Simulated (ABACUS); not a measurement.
Crystal: CaS (Oldhamite).

```
Ca S
1.0
     0.00000    2.84300    2.84300
     2.84300    0.00000    2.84300
     2.84300    2.84300    0.00000
Ca S
1 1
Cartesian
  0.0000 0.0000 0.0000
  2.8430 2.8430 2.8430
```

| Property | Result |
| --- | --- |
| Program | ABACUS 3.10.1 |
| Task | single point |
| Functional | PBE |
| Potentials or basis | PseudoDojo NC SR 0.4.1 PBE standard |
| Cutoff | 1361 eV |
| Density cutoff | 5442 eV |
| Basis | DZP LCAO (the cutoffs set its grid) |
| k mesh | 8 × 8 × 8 |
| Occupations | fermi-dirac, width 0.05 eV |
| Spin | no spin polarisation |

On this cell: pressure 1.3 GPa; largest force zero by symmetry; band gap on the k mesh 2.32 eV, indirect (least direct gap 3.15 eV).

The same run follows on a disturbed copy (atoms moved at random, drawn with an rms of 0.05 Å):

```
Ca S
1.0
     0.00000    2.84300    2.84300
     2.84300    0.00000    2.84300
     2.84300    2.84300    0.00000
Ca S
1 1
Direct
  0.99501 0.00489 0.99739
  0.51002 0.50189 0.49884
```

**Question.** What does the disturbed cell give?

**Answer.** The energy moves by +2.8 meV/atom; pressure 1.4 GPa; largest force 0.197 eV/Å; band gap on the k mesh 2.33 eV, indirect (least direct gap 3.15 eV).

Forces on the atoms (eV/Å):
```
Ca  -0.015  0.159  0.115
S    0.015 -0.159 -0.115
```

Stress tensor (GPa, compression positive):
```
 1.30  0.00  0.00
 0.00  1.47 -0.03
 0.00 -0.03  1.39
```

Caveats: the atomic orbitals were generated for these runs and aren't a published set; the basis of atomic orbitals isn't converged, which shifts pressures, moduli and gaps.

A k mesh can miss the band edges.

Cost: of two timed runs behind this (PBE single point; inputs of 2 atoms), the shorter needed 6.9 s of wall time and the longer 10 s, on 4 MPI ranks of AMD EPYC 7B13 (Zen 3). Launch command: `OMP_NUM_THREADS=1 mpirun -np 4 abacus > log`. The hosts were shared, so the times are rough.
